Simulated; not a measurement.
# LuN (Fm-3m): a series of runs

One crystal, LuN, is run at these levels: PBE; tasks: single point.

Program: an electronic-structure code. These are calculated values, not measurements. Logs are shortened: lines on timing, memory, paths and dates and some standing lists are left out, and cuts for length are marked.

## 1. The structure

Symmetry: Fm-3m, No. 225, cubic system. The conventional cell has a = 4.766 Å, b = 4.766 Å, c = 4.766 Å, α = 90.00°, β = 90.00°, γ = 90.00°. Lu (site symmetry m-3m) has 6 N at 2.38 Å as nearest neighbours. N (site symmetry m-3m) is surrounded by 6 Lu at 2.38 Å.

## 2. Single point, PBE, 12.72 Å³/atom (volume scaled by 0.94)

input.yaml

```yaml
crystal:
  lattice:
    - [0.0, 2.3343536971, 2.3343536971]
    - [2.3343536971, 0.0, 2.3343536971]
    - [2.3343536971, 2.3343536971, 0.0]
  atoms:
    - { symbol: Lu, position: [0.0, 0.0, 0.0] }
    - { symbol: "N", position: [0.5, 0.5, 0.5] }
kpoints:
  mp_grid: { grid: [10, 10, 10] }
scf:
  occupations: { method: fermi_dirac, width: 0.05 }
hamiltonian:
  xc: pbe
  pseudopotentials: { kind: all_electron, lapw: { basis_error: 0.0005 } }
output:
  forces: true
  stress: true
  eigenvalues: true
```

Potentials or basis: all-electron LAPW, scalar-relativistic.

The run is started by

```sh
$ dft run input.yaml --threads 1 --pin off --max-ram 3072MiB --backend cpu --events-out ev --progress --plain --runs-dir out
```

Log:

```text
Warning: RAYON_NUM_THREADS=1 ignored (pool sized by the plan → 1); use --threads N
LAPW: plane waves up to 9.547 Å⁻¹, error target 5.0e-4 eV per atom; small_component_spin mean_spin; N in spheres of 0.989 Å, 7 of its electrons in bands, Dirac shells []; Lu in spheres of 1.346 Å, 41 of its electrons in bands, Dirac shells [] (how accurate: hamiltonian.pseudopotentials.lapw.basis_error, Limitations)
Engine: dft, x86_64-unknown-linux-gnu
Pseudopotentials: kind: all_electron
Pseudopotential: Lu, LAPW, valence charge 41, lapw/all_electron/scalar/gaussian/Lu, Koelling and Harmon's equation, gaussian nucleus
Pseudopotential: N, LAPW, valence charge 7, lapw/all_electron/scalar/gaussian/N, Koelling and Harmon's equation, gaussian nucleus
Functional definition: PBE
  parameter kappa = 0.804
  parameter beta = 0.06672455060314922
  exchange = pbe_x(kappa = kappa, mu = beta*pi^2/3)
  correlation = pbe_c(beta = beta)
Crystal: 2 atoms, lattice volume = 25.441 Å³
Basis set: ecut = 347.2710482208895 eV, 339 PW (Γ), exchange–correlation at level 2
Bands: 29, of which v1, the nominal top of the filled ones, is band 24 counted from 1 (23 counted from 0)
Symmetry: 48 space group operations
Space group: Fm-3m (ITA 225), of the structure as read, at distance tolerance 2.9e-5 Å
k-points: 47 of 1000
Non-local potential: Lu, projectors of the file, none
Non-local potential: N, projectors of the file, none
Initial density: superposition of atomic densities (chi_scale 0.1, normalization cell, long waves kept (reshape's long-wave potential 0.00 eV rms))
Initial wavefunctions: plane waves of lowest kinetic energy (no species holds an atomic orbital)
Functional: x = pbe(κ = 0.804, μ = 0.2195149727645171), c = pbe(β = 0.06672455060314922)
iter 1 solved again at ethr=1.20e-2 eV; its pass at ethr=1.00e-1 eV (dr2=5.78e0 eV) is discarded
SCF iter   1: F=—  HF=-397739.050500 eV  |F-HF|=—  |Δ(HF+E_count)|=         —  Δρ=1.29e-1  dr2=5.78e0  ethr=1.20e-2  ⟨swp⟩=2.0  Hψ=8325  notcnv=0
preconditioner: auto → none  [insulator: Δε(μ)=0.683 eV  Ē_g=14.682 eV  σ=0.050 eV  W_gap=1.00  n_scr=14 (ndim 8)  ℏωp=39.0 eV  f_vac=0.000  D(μ)=0.00/eV (n_scr^D=0)  ε∞_Penn≈8.0]
SCF iter   2: F=—  HF=-397738.458944 eV  |F-HF|=—  |Δ(HF+E_count)|=   5.92e-1  Δρ=9.18e-2  dr2=2.59e0  ethr=1.20e-2  ⟨swp⟩=3.0  Hψ=4127  notcnv=0
iter 3 solved again at ethr=2.57e-4 eV; its pass at ethr=5.40e-3 eV (dr2=1.24e-1 eV) is discarded
SCF iter   3: F=—  HF=-397736.677086 eV  |F-HF|=—  |Δ(HF+E_count)|=    1.78e0  Δρ=1.92e-2  dr2=1.24e-1  ethr=2.57e-4  ⟨swp⟩=2.0  Hψ=7083  notcnv=0
SCF iter   4: F=—  HF=-397736.665460 eV  |F-HF|=—  |Δ(HF+E_count)|=         —  Δρ=4.42e-3  dr2=5.24e-3  ethr=2.57e-4  ⟨swp⟩=2.0  Hψ=4305  notcnv=0
the basis was enlarged: its passes take 825.4 KiB over the memory plan, 1 of 1 planned eigensolver slots
SCF iter   5: F=—  HF=-397736.661357 eV  |F-HF|=—  |Δ(HF+E_count)|=   4.10e-3  Δρ=4.79e-3  dr2=8.29e-3  ethr=1.09e-5  ⟨swp⟩=2.9  Hψ=4207  notcnv=0
SCF iter   6: F=—  HF=-397736.658931 eV  |F-HF|=—  |Δ(HF+E_count)|=   2.43e-3  Δρ=6.47e-4  dr2=1.38e-4  ethr=1.09e-5  ⟨swp⟩=2.0  Hψ=4128  notcnv=0
SCF iter   7: F=—  HF=-397736.658869 eV  |F-HF|=—  |Δ(HF+E_count)|=   6.25e-5  Δρ=1.81e-4  dr2=1.11e-5  ethr=2.88e-7  ⟨swp⟩=2.0  Hψ=4128  notcnv=0
SCF iter   8: F=-397736.658865 eV  HF=-397736.658865 eV  |F-HF|=3.54e-8  |Δ(HF+E_count)|=   4.07e-6  Δρ=1.12e-5  dr2=4.09e-8  ethr=2.31e-8  ⟨swp⟩=2.0  Hψ=4128  notcnv=0
SCF 1 converged in 8 iterations: F = -397736.658865 eV  dr2 = 4.09e-8
SCF converged after 8 iterations
Free energy (F): -397736.658865 eV
Harris-Foulkes:  -397736.658865 eV  (|F-HF|=3.54e-8)
Internal energy: -397736.658056 eV  (E = F + TS)
E sigma→0 (E₀):  -397736.658461 eV
Entropy (-TS):   -0.000808 eV (-0.404 meV/atom)
Fermi energy:    19.283017 eV
--- Per-component energies (eV) ---
  E_band       = -4124.599022
  E_kinetic    = 441003.857248
  E_xc         = -8399.594579
  E_electrostatic = -830340.920724  (all electrons and nuclei)
  E_smearing   = -0.000808  (= −TS)
  E_closure    = 0.000000  (closes the sum)
  E_atoms      = -397720.298158  (free atoms, spherical and without spin; not in F)
  Σ components = -397736.658865   (vs F -397736.658865, Δ=0.00e0)
  Basis errors (estimates in eV, not in F): energy 1.8e-4 per atom: plane waves 1.6e-4 (8.7e-5 summed), levels above the bands 1.2e-52, relativity 3.5e-8, radial functions 2.0e-5, core shells 3.6e-7; eigenvalues (radial functions only) 2.4e-6; not estimated: angular momenta, meshes, grids; target (lapw.basis_error) 5.0e-4; muffin-tin radii N 0.989 Å, Lu 1.346 Å
--- Forces (eV/Å), atoms counted from 1 ---
  atom   1  Lu     0.00000000    -0.00000000     0.00000000
  atom   2  N      0.00000000    -0.00000000     0.00000000
  max |Σ_I F_I| component: 4.80e-30 eV/Å
--- Stress (GPa, compression-positive) ---
       11.379577       0.000000       0.000000
        0.000000      11.379577      -0.000000
        0.000000      -0.000000      11.379577
  P = ⅓ Tr σ = 11.3796 GPa (113.796 kbar)
--- Band table (eV; the first three rows and the last of 47) ---
  k-point 0: bands = ["-355.7666", "-331.7859", "-331.7859", "-331.7859", "-165.7693", "-165.7693", "-165.7693", "-165.7564", "-165.7564", "-35.0451", "-5.4738", "-5.4738", "-5.4738", "5.0806", "15.8406", "15.8406", "15.8406", "16.0877", "16.2936", "16.2936", "16.2936", "19.4455", "19.4455", "19.4455", "22.5953", "22.5953", "22.5953", "23.2664", "25.0029"]
  k-point 1: bands = ["-355.7666", "-331.7859", "-331.7859", "-331.7859", "-165.7693", "-165.7693", "-165.7693", "-165.7564", "-165.7564", "-35.0393", "-5.5853", "-5.4822", "-5.4822", "5.2903", "15.7828", "15.8493", "15.8493", "16.0945", "16.2796", "16.2796", "16.2941", "18.6963", "19.0230", "19.0230", "22.7017", "22.9039", "22.9039", "23.9736", "25.6073"]
  k-point 2: bands = ["-355.7666", "-331.7859", "-331.7859", "-331.7859", "-165.7693", "-165.7693", "-165.7693", "-165.7564", "-165.7564", "-35.0239", "-5.8628", "-5.5039", "-5.5039", "5.8419", "15.5508", "15.8794", "15.8794", "16.1138", "16.2463", "16.2463", "16.2953", "17.4348", "18.1778", "18.1778", "22.9636", "23.7072", "23.7072", "25.3852", "27.0426"]
  k-point 46: bands = ["-355.7666", "-331.7859", "-331.7859", "-331.7859", "-165.7693", "-165.7693", "-165.7693", "-165.7564", "-165.7564", "-34.9631", "-6.1312", "-5.9743", "-5.8437", "6.4735", "15.6872", "16.0503", "16.1403", "16.2147", "16.2219", "16.2440", "16.2735", "17.0062", "17.0764", "17.2679", "22.5516", "24.8734", "27.9246", "28.5948", "28.9453"]
```

Wall time 19 s (1 thread of AMD EPYC 7R43 (Zen 3), shared host); peak memory 0.41 GiB.

What came out:

| Item | Value |
| --- | --- |
| Free energy | -397736.6589 eV |
| Pressure | 11.4 GPa |
| Band gap on the k mesh | none (metal or under the smearing width) |

## 3. Single point, PBE, 12.99 Å³/atom (volume scaled by 0.96)

Changes to input.yaml since step 2:

```diff
@@ -2,5 +2,5 @@
   lattice:
-    - [0.0, 2.3343536971, 2.3343536971]
-    - [2.3343536971, 0.0, 2.3343536971]
-    - [2.3343536971, 2.3343536971, 0.0]
+    - [0.0, 2.3507933493, 2.3507933493]
+    - [2.3507933493, 0.0, 2.3507933493]
+    - [2.3507933493, 2.3507933493, 0.0]
   atoms:
```

Potentials or basis: all-electron LAPW, scalar-relativistic.

The run is started by

```sh
$ dft run input.yaml --threads 1 --pin off --max-ram 3072MiB --backend cpu --events-out ev --progress --plain --runs-dir out
```

Wall time 14 s (1 thread of AMD EPYC 7R43 (Zen 3), shared host); peak memory 0.4 GiB.

It converged, with:

- Free energy: -397736.6899 eV
- Pressure: 7.0 GPa
- Band gap on the k mesh: none (metal or under the smearing width)

## 4. Single point, PBE, 13.26 Å³/atom (volume scaled by 0.98)

Changes to input.yaml since step 3:

```diff
@@ -2,5 +2,5 @@
   lattice:
-    - [0.0, 2.3507933493, 2.3507933493]
-    - [2.3507933493, 0.0, 2.3507933493]
-    - [2.3507933493, 2.3507933493, 0.0]
+    - [0.0, 2.3670062295, 2.3670062295]
+    - [2.3670062295, 0.0, 2.3670062295]
+    - [2.3670062295, 2.3670062295, 0.0]
   atoms:
```

The run is started by

```sh
$ dft run input.yaml --threads 1 --pin off --max-ram 3072MiB --backend cpu --events-out ev --progress --plain --runs-dir out
```

It took 17 s on 1 thread of AMD EPYC 7R43 (Zen 3), shared host; peak memory 0.4 GiB.

The run converged. Its results:

```
Free energy            : -397736.7069 eV
Pressure               : 3.1 GPa
Band gap on the k mesh : none (metal or under the smearing width)
```

## 5. Single point, PBE, 13.53 Å³/atom

Changes to input.yaml since step 4:

```diff
@@ -2,5 +2,5 @@
   lattice:
-    - [0.0, 2.3670062295, 2.3670062295]
-    - [2.3670062295, 0.0, 2.3670062295]
-    - [2.3670062295, 2.3670062295, 0.0]
+    - [0.0, 2.383, 2.383]
+    - [2.383, 0.0, 2.383]
+    - [2.383, 2.383, 0.0]
   atoms:
```

The run is started by

```sh
$ dft run input.yaml --threads 1 --pin off --max-ram 3072MiB --backend cpu --events-out ev --progress --plain --runs-dir out
```

Run time: 21 s. Hardware: 1 thread of AMD EPYC 7R43 (Zen 3), shared host; peak memory 0.4 GiB.

The run converged. Its results:

```
Free energy            : -397736.7114 eV
Pressure               : -0.4 GPa
Band gap on the k mesh : none (metal or under the smearing width)
```

## 6. Single point, PBE, 13.80 Å³/atom (volume scaled by 1.02)

Changes to input.yaml since step 5:

```diff
@@ -2,5 +2,5 @@
   lattice:
-    - [0.0, 2.383, 2.383]
-    - [2.383, 0.0, 2.383]
-    - [2.383, 2.383, 0.0]
+    - [0.0, 2.3987819169, 2.3987819169]
+    - [2.3987819169, 0.0, 2.3987819169]
+    - [2.3987819169, 2.3987819169, 0.0]
   atoms:
```

Potentials or basis: all-electron LAPW, scalar-relativistic.

The run is started by

```sh
$ dft run input.yaml --threads 1 --pin off --max-ram 3072MiB --backend cpu --events-out ev --progress --plain --runs-dir out
```

It took 14 s on 1 thread of AMD EPYC 7R43 (Zen 3), shared host; peak memory 0.4 GiB.

Results (log left out):

```
Free energy            : -397736.7045 eV
Pressure               : -3.6 GPa
Band gap on the k mesh : none (metal or under the smearing width)
```

## 7. Single point, PBE, 14.07 Å³/atom (volume scaled by 1.04)

Changes to input.yaml since step 6:

```diff
@@ -2,5 +2,5 @@
   lattice:
-    - [0.0, 2.3987819169, 2.3987819169]
-    - [2.3987819169, 0.0, 2.3987819169]
-    - [2.3987819169, 2.3987819169, 0.0]
+    - [0.0, 2.4143588593, 2.4143588593]
+    - [2.4143588593, 0.0, 2.4143588593]
+    - [2.4143588593, 2.4143588593, 0.0]
   atoms:
```

The run is started by

```sh
$ dft run input.yaml --threads 1 --pin off --max-ram 3072MiB --backend cpu --events-out ev --progress --plain --runs-dir out
```

Run time: 16 s. Hardware: 1 thread of AMD EPYC 7R43 (Zen 3), shared host; peak memory 0.39 GiB.

Results (log left out):

```yaml
Free_energy: -397736.6873 eV
Pressure: -6.5 GPa
Band_gap_on_the_k_mesh: 0.04 eV, indirect (least direct gap 0.71 eV)
```

Caveat: spin-orbit coupling is left out, which moves the levels of the heavy elements.

## 8. Single point, PBE, 14.34 Å³/atom (volume scaled by 1.06)

Changes to input.yaml since step 7:

```diff
@@ -2,5 +2,5 @@
   lattice:
-    - [0.0, 2.4143588593, 2.4143588593]
-    - [2.4143588593, 0.0, 2.4143588593]
-    - [2.4143588593, 2.4143588593, 0.0]
+    - [0.0, 2.4297373558, 2.4297373558]
+    - [2.4297373558, 0.0, 2.4297373558]
+    - [2.4297373558, 2.4297373558, 0.0]
   atoms:
```

The run is started by

```sh
$ dft run input.yaml --threads 1 --pin off --max-ram 3072MiB --backend cpu --events-out ev --progress --plain --runs-dir out
```

Wall time 23 s (1 thread of AMD EPYC 7R43 (Zen 3), shared host); peak memory 0.39 GiB.

Results (log left out):

| Quantity | Value |
| --- | --- |
| Free energy | -397736.6609 eV |
| Pressure | -9.1 GPa |
| Band gap on the k mesh | 0.10 eV, indirect (least direct gap 0.77 eV) |

Caveat: spin-orbit coupling is left out, which moves the levels of the heavy elements.

## 9. The reference run

An earlier run on the cell as given: functional PBE; potentials or basis all-electron LAPW, scalar-relativistic; cutoff 307 eV (chosen from the basis error); basis error allowed 0.001 eV/atom; k mesh 10 × 10 × 10; occupations fermi-dirac, width 0.05 eV; no spin polarisation.

- Pressure: -0.4 GPa
- Band gap on the k mesh: none (metal or under the smearing width)
- Loewdin charges: Lu +0.71; N -0.67 e
